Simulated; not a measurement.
The system is Mg.

```xyz
4
Lattice="3.1768 0.0000 0.0000 -1.5884 2.7512 0.0000 0.0000 0.0000 10.3189" Properties=species:S:1:pos:R:3 pbc="T T T"
Mg    1.5884    0.9171    7.7391
Mg    0.0000    0.0000    5.1594
Mg    0.0000    1.8341    2.5797
Mg    0.0000    0.0000    0.0000
```

Base run:

```yaml
Program: an electronic-structure code
Functional: r2SCAN
Potentials_or_basis: all-electron LAPW, scalar-relativistic
Cutoff: 95 eV
Density_cutoff: 381 eV
Basis_error_allowed: 0.002 eV/atom
k_mesh: 10 × 10 × 3
Occupations: fermi-dirac, width 0.05 eV
Spin: no spin polarisation
```

Its results: pressure 0.2 GPa.

Question: The run is repeated on the same cell with these changes: functional from r2SCAN to PBE. What comes out?

Answer: Pressure 0.9 GPa.

Not every run made on this cell is shown here.

Wall-clock times with 4 atoms in the input: PBE band structure, 3.8 s; r2SCAN band structure, 4.7 s. They ran on 2 threads of Arm Neoverse V1. This isn't a like-for-like benchmark. The hosts were shared, so the times are rough. The program was a development build.
